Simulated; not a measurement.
## Relativistic treatment of ZrRh

```
Zr Rh
1.0
     3.28272    0.00000    0.00000
     0.00000    3.28272    0.00000
     0.00000    0.00000    3.28272
Zr Rh
1 1
Direct
  0.50000 0.50000 0.50000
  0.00000 0.00000 0.00000
```

Atom numbers follow the list: Zr1, Rh2.

The cell is the one relaxed in the Materials Project (mp-2808), not relaxed further here; entries there can be hypothetical.

Spin polarisation is left out, and whether a magnetic state lies lower isn't shown here.

One fixed cell is solved with r²SCAN by LAPW (all electrons) under different relativistic treatments. Pressure is positive in compression.

Sampling and basis: a Γ-centred 12×12×12 k mesh, Fermi–Dirac smearing of 0.05 eV, basis error target 1 meV/atom, no spin polarisation.

```
                                             setting  P (GPa)
                                 scalar-relativistic    -0.47
                                    non-relativistic     2.72
scalar-relativistic, inner shells corrected to Dirac    -0.46
```

Cost: 3 timed runs behind this (inputs of 2 atoms) needed 16 to 20 s of wall time each, on one thread (processor not recorded). The program was a development build.
